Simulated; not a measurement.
ZnCl2:

```xyz
6
Lattice="-2.6990 2.6990 5.1650 2.6990 -2.6990 5.1650 2.6990 2.6990 -5.1650" Properties=species:S:1:pos:R:3 pbc="T T T"
Zn    0.0000    2.6990    2.5825
Zn    0.0000    0.0000    0.0000
Cl    1.3495   -1.3495    3.8738
Cl    1.3495    1.3495    6.4563
Cl   -1.3495    1.3495    3.8737
Cl    1.3495    1.3495    1.2913
```

* Program: an electronic-structure code
* Task: single point
* Functional: PBE
* Potentials or basis: built-in PAW
* Cutoff: 420 eV (not typed: the program's choice for these potentials)
* k mesh: 7 × 7 × 7
* Occupations: fermi-dirac, width 0.05 eV
* Spin: no spin polarisation

On this cell: pressure 0.5 GPa; largest force 0.183 eV/Å; band gap on the k mesh 3.90 eV, direct.

The same run follows on a disturbed copy (atoms moved at random, drawn with an rms of 0.05 Å):

```
Zn Cl
1.0
    -2.69900    2.69900    5.16500
     2.69900   -2.69900    5.16500
     2.69900    2.69900   -5.16500
Zn Cl
2 4
Direct
  0.74543 0.24263 0.48380
  0.99502 0.99271 0.99506
  0.12508 0.62365 0.00770
  0.86233 0.87343 0.48389
  0.62394 0.11724 0.99236
  0.37505 0.36853 0.49227
```

Problem. What does the disturbed cell give?

Solution. The energy moves by +6.0 meV/atom; pressure 0.6 GPa; largest force 0.510 eV/Å; band gap on the k mesh 3.87 eV, direct.

Forces on the atoms (eV/Å):
```
Zn   0.321  0.182 -0.032
Zn  -0.209  0.075  0.281
Cl  -0.110 -0.422  0.046
Cl   0.168  0.374 -0.302
Cl   0.007 -0.089  0.080
Cl  -0.177 -0.121 -0.073
```

Stress tensor (GPa, compression positive):
```
 0.67 -0.67 -0.24
-0.67  0.39 -0.02
-0.24 -0.02  0.71
```

Caveats: odd divisions of the mesh miss points on the zone boundary, where band edges often lie, so the gap on the mesh can be too wide; the cell's inner coordinates are idealised or old, which leaves forces on the atoms.

A k mesh can miss the band edges.

Timing: of two timed runs behind this (PBE single point; inputs of 6 atoms), the shorter took 5.9 s of wall time and the longer 25 s, on 2 threads of Arm Neoverse V2. Launch command: `dft run input.yaml --threads 2 --pin off --max-ram 5120MiB --backend cpu --events-out ev --progress --plain --runs-dir out`. The hosts were shared with other jobs. The program was a development build.
